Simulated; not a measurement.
The cell comes from COD entry 4124025, which wasn't checked; take it as a given geometry.

Input and log of a run on BaGaSnH: DFT, LDA, all-electron LAPW, scalar-relativistic.

Command: `dft run input.yaml --threads 1 --pin off --max-ram 4096MiB --backend cpu --events-out ev --progress --plain --runs-dir out` The run took 4.1 min on 1 thread of Arm Neoverse V2, with other jobs on the host, peak memory 0.58 GiB.

```yaml
crystal:
  lattice:
    - [4.5914004162, 0.0, 0.0]
    - [-2.2957002081, 3.9762693993, 0.0]
    - [0.0, 0.0, 5.4257]
  atoms:
    - { symbol: Ba, position: [0.3333333333, 0.6666666667, 0.0] }
    - { symbol: Ga, position: [0.0, 0.0, 0.5877] }
    - { symbol: Sn, position: [0.6666666667, 0.3333333333, 0.4594] }
    - { symbol: H, position: [0.0, 0.0, 0.9092] }
kpoints:
  mp_grid: { grid: [6, 6, 5] }
  band_path:
    path:
      - [0.0, 0.0, 0.0]
      - [0.5, 0.0, 0.0]
      - [0.3333333333, 0.3333333333, 0.0]
      - [0.0, 0.0, 0.0]
      - [0.0, 0.0, 0.5]
      - [0.5, 0.0, 0.5]
      - [0.3333333333, 0.3333333333, 0.5]
      - [0.0, 0.0, 0.5]
      - [0.5, 0.0, 0.5]
    npoints: 14
scf:
  occupations: { method: fermi_dirac, width: 0.02 }
hamiltonian:
  xc: lda
  pseudopotentials: { kind: all_electron, lapw: { basis_error: 0.0005 } }
output:
  forces: true
  stress: true
  eigenvalues: true
  fatbands: true
  populations: true
  dos: { projected: true, de: 0.2, e_range: [-14, 8] }
```

The log:

```
Ba: projections on atomic orbitals take those of the free atom 1s2 2s2 2p6 3s2 3p6 3d10 4s2 4p6 4d10 5s2 5p6 6s2, of charge +0.00 (hamiltonian.pseudopotentials.projection_atoms)
Ga: projections on atomic orbitals take those of the free atom 1s2 2s2 2p6 3s2 3p6 3d10 4s2 4p1, of charge +0.00 (hamiltonian.pseudopotentials.projection_atoms)
Sn: projections on atomic orbitals take those of the free atom 1s2 2s2 2p6 3s2 3p6 3d10 4s2 4p6 4d10 5s2 5p2, of charge +0.00 (hamiltonian.pseudopotentials.projection_atoms)
H: projections on atomic orbitals take those of the free atom 1s1, of charge +0.00 (hamiltonian.pseudopotentials.projection_atoms)
LAPW: plane waves up to 10.162 Å⁻¹, error target 5.0e-4 eV per atom; small_component_spin mean_spin; H in spheres of 0.582 Å, 1 of its electrons in bands, Dirac shells []; Ga in spheres of 1.163 Å, 21 of its electrons in bands, Dirac shells []; Sn in spheres of 1.206 Å, 32 of its electrons in bands, Dirac shells []; Ba in spheres of 1.206 Å, 28 of its electrons in bands, Dirac shells []
Engine: dft
Pseudopotentials: kind: all_electron
Pseudopotential: Ba, LAPW, valence charge 28, Koelling and Harmon's equation, gaussian nucleus
Pseudopotential: Ga, LAPW, valence charge 21, Koelling and Harmon's equation, gaussian nucleus
Pseudopotential: Sn, LAPW, valence charge 32, Koelling and Harmon's equation, gaussian nucleus
Pseudopotential: H, LAPW, valence charge 1, Koelling and Harmon's equation, gaussian nucleus
Functional definition: SPW92
  exchange = slater_x
  correlation = pw_c
Crystal: 4 atoms, lattice volume = 99.055 Å³
Basis set: ecut = 393.42625888083677 eV, 1763 PW (Γ), exchange–correlation at level 2
Bands: 50, of which v1, the nominal top of the filled ones, is band 41 counted from 1 (40 counted from 0)
Symmetry: 6 space group operations
Space group: P3m1 (ITA 156), of the structure as read, at distance tolerance 4.6e-5 Å
k-points: 27 of 180 (time reversal used)
Non-local potential: Ba, projectors of the file, none
Non-local potential: Ga, projectors of the file, none
Non-local potential: Sn, projectors of the file, none
Non-local potential: H, projectors of the file, none
Initial density: superposition of atomic densities (chi_scale 0.1, normalization cell, long waves kept (reshape's long-wave potential 0.00 eV rms))
Initial wavefunctions: plane waves of lowest kinetic energy (no species holds an atomic orbital)
Functional: x = slater, c = lda
iter 1 solved again at ethr=1.32e-3 eV; its pass at ethr=1.00e-1 eV (dr2=1.09e0 eV) is discarded
SCF iter   1: F=—  HF=-441989.650055 eV  |F-HF|=—  |Δ(HF+E_count)|=         —  Δρ=2.93e-2  dr2=1.09e0  ethr=1.32e-3  ⟨swp⟩=2.0  Hψ=8517  notcnv=0
preconditioner: auto → Resta (q_TF=auto, 2.644 Å⁻¹)  ε∞=2.8  [insulator: Δε(μ)=0.319 eV  Ē_g=16.905 eV  σ=0.020 eV  W_gap=1.00  n_scr=22 (ndim 8)  ℏωp=22.4 eV  f_vac=0.001  D(μ)=0.00/eV (n_scr^D=0)  ε∞_Penn≈2.8]
SCF iter   2: F=—  HF=-441989.272188 eV  |F-HF|=—  |Δ(HF+E_count)|=   3.78e-1  Δρ=1.37e-2  dr2=2.61e-1  ethr=1.32e-3  ⟨swp⟩=3.0  Hψ=4305  notcnv=0
iter 3 solved again at ethr=2.88e-5 eV; its pass at ethr=3.19e-4 eV (dr2=2.36e-2 eV) is discarded
SCF iter   3: F=—  HF=-441989.211225 eV  |F-HF|=—  |Δ(HF+E_count)|=   6.10e-2  Δρ=4.36e-3  dr2=2.36e-2  ethr=2.88e-5  ⟨swp⟩=2.0  Hψ=7125  notcnv=0
SCF iter   4: F=—  HF=-441989.183020 eV  |F-HF|=—  |Δ(HF+E_count)|=         —  Δρ=2.13e-3  dr2=5.96e-3  ethr=2.88e-5  ⟨swp⟩=3.0  Hψ=4321  notcnv=0
the basis was enlarged: its passes take 271.1 KiB over the memory plan, 1 of 1 planned eigensolver slots
SCF iter   5: F=—  HF=-441989.182784 eV  |F-HF|=—  |Δ(HF+E_count)|=   2.36e-4  Δρ=6.40e-4  dr2=6.02e-4  ethr=7.27e-6  ⟨swp⟩=2.0  Hψ=3951  notcnv=0
SCF iter   6: F=—  HF=-441989.182631 eV  |F-HF|=—  |Δ(HF+E_count)|=   1.53e-4  Δρ=2.26e-4  dr2=7.02e-5  ethr=7.34e-7  ⟨swp⟩=3.0  Hψ=3973  notcnv=0
SCF iter   7: F=—  HF=-441989.182647 eV  |F-HF|=—  |Δ(HF+E_count)|=   1.59e-5  Δρ=5.26e-5  dr2=3.28e-6  ethr=8.56e-8  ⟨swp⟩=3.0  Hψ=3951  notcnv=0
SCF iter   8: F=—  HF=-441989.182646 eV  |F-HF|=—  |Δ(HF+E_count)|=   3.50e-7  Δρ=1.63e-5  dr2=4.12e-7  ethr=4.00e-9  ⟨swp⟩=3.0  Hψ=3941  notcnv=0
SCF iter   9: F=-441989.182646 eV  HF=-441989.182646 eV  |F-HF|=1.57e-8  |Δ(HF+E_count)|=   8.85e-8  Δρ=5.00e-6  dr2=3.22e-8  ethr=5.02e-10  ⟨swp⟩=3.0  Hψ=3982  notcnv=0
SCF 1 converged in 9 iterations: F = -441989.182646 eV  dr2 = 3.22e-8
NSCF: frozen V_eff on 113 k-points
SCF converged after 9 iterations
Free energy (F): -441989.182646 eV
Harris-Foulkes:  -441989.182646 eV  (|F-HF|=1.57e-8)
Internal energy: -441989.182641 eV  (E = F + TS)
E sigma→0 (E₀):  -441989.182643 eV
Entropy (-TS):   -0.000005 eV (-0.001 meV/atom)
Fermi energy:    10.477249 eV
--- Per-component energies (eV) ---
  E_band       = -8326.113409
  E_kinetic    = 466072.130231
  E_xc         = -11565.125237
  E_electrostatic = -896496.187634  (all electrons and nuclei)
  E_smearing   = -0.000005  (= −TS)
  E_closure    = 0.000000  (closes the sum)
  E_atoms      = -441973.161636  (free atoms, spherical and without spin; not in F)
  Σ components = -441989.182646   (vs F -441989.182646, Δ=0.00e0)
  Basis errors (estimates in eV, not in F): energy 2.3e-4 per atom: plane waves 2.2e-4 (1.4e-4 summed), levels above the bands 9.5e-118, relativity 9.9e-9, radial functions 1.5e-5, core shells 6.7e-8; eigenvalues (radial functions only) 5.9e-6; not estimated: angular momenta, meshes, grids; target (lapw.basis_error) 5.0e-4; muffin-tin radii H 0.582 Å, Ga 1.163 Å, Sn 1.206 Å, Ba 1.206 Å
--- Forces (eV/Å), atoms counted from 1 ---
  atom   1  Ba     0.00000000     0.00000000    -0.03776247
  atom   2  Ga     0.00000000     0.00000000     0.03730911
  atom   3  Sn     0.00000000     0.00000000     0.05200887
  atom   4  H      0.00000000    -0.00000000    -0.05157347
  max |Σ_I F_I| component: 1.80e-5 eV/Å
--- Stress (GPa, compression-positive) ---
       -3.753751       0.000000      -0.000000
        0.000000      -3.753751       0.000000
       -0.000000       0.000000      -3.653236
  P = ⅓ Tr σ = -3.7202 GPa (-37.202 kbar)
--- Band table (eV; the first three rows and the last of 27) ---
  k-point 0: bands = ["-457.6439", "-457.6439", "-457.6346", "-457.6346", "-457.6311", "-226.7443", "-164.1334", "-164.1218", "-164.1218", "-132.3940", "-117.9236", "-83.6215", "-83.6093", "-83.6093", "-73.8535", "-73.8535", "-73.8078", "-73.2622", "-73.2568", "-73.2568", "-73.2480", "-73.2480", "-17.5652", "-10.3275", "-10.3275", "-10.2596", "-10.2596", "-10.2485", "-4.5073", "-4.4547", "-4.4547", "-4.4226", "-4.4226", "-2.8421", "-2.5820", "-2.5820", "1.1401", "5.7855", "8.9872", "9.8754", "9.8754", "10.8673", "13.3900", "13.3900", "13.6246", "13.8869", "13.8869", "14.2418", "14.2418", "14.7952"]
  k-point 1: bands = ["-457.6439", "-457.6439", "-457.6346", "-457.6346", "-457.6311", "-226.7443", "-164.1334", "-164.1218", "-164.1218", "-132.3940", "-117.9236", "-83.6215", "-83.6093", "-83.6093", "-73.8535", "-73.8535", "-73.8078", "-73.2622", "-73.2568", "-73.2568", "-73.2481", "-73.2481", "-17.5646", "-10.3274", "-10.3274", "-10.2598", "-10.2598", "-10.2482", "-4.5065", "-4.4546", "-4.4546", "-4.4228", "-4.4228", "-2.8983", "-2.5803", "-2.5803", "1.3364", "5.4320", "9.2487", "10.0128", "10.0128", "10.9186", "12.5818", "12.5818", "13.2361", "13.4340", "13.4340", "14.9730", "15.3689", "15.3689"]
  k-point 2: bands = ["-457.6439", "-457.6439", "-457.6346", "-457.6346", "-457.6311", "-226.7443", "-164.1334", "-164.1218", "-164.1218", "-132.3940", "-117.9236", "-83.6215", "-83.6093", "-83.6093", "-73.8535", "-73.8535", "-73.8078", "-73.2622", "-73.2568", "-73.2568", "-73.2481", "-73.2481", "-17.5637", "-10.3274", "-10.3274", "-10.2600", "-10.2600", "-10.2478", "-4.5052", "-4.4543", "-4.4543", "-4.4231", "-4.4231", "-2.9837", "-2.5775", "-2.5775", "1.6973", "4.8651", "9.8667", "10.3187", "10.3187", "10.6220", "11.8752", "11.8752", "12.8343", "12.8343", "12.9391", "15.7641", "16.6064", "17.0063"]
  k-point 26: bands = ["-457.6439", "-457.6439", "-457.6346", "-457.6346", "-457.6311", "-226.7443", "-164.1334", "-164.1218", "-164.1218", "-132.3940", "-117.9236", "-83.6215", "-83.6093", "-83.6093", "-73.8535", "-73.8535", "-73.8078", "-73.2622", "-73.2568", "-73.2568", "-73.2480", "-73.2480", "-17.5380", "-10.3256", "-10.3253", "-10.2621", "-10.2599", "-10.2425", "-4.4967", "-4.4640", "-4.4471", "-4.4304", "-4.4176", "-2.9034", "-2.8062", "-2.7922", "3.4666", "3.5222", "6.9793", "7.9725", "9.5249", "13.0287", "13.2744", "13.6397", "14.2800", "14.3478", "14.6092", "16.1285", "16.6135", "16.6693"]
--- Löwdin populations: 4 sites ---
  site symbol       q [e]
     0     Ba     54.2335
     1     Ga     31.5890
     2     Sn     50.6158
     3      H      1.2656
  spilling = 0.002145 (of n_electrons = 138.000000)
```
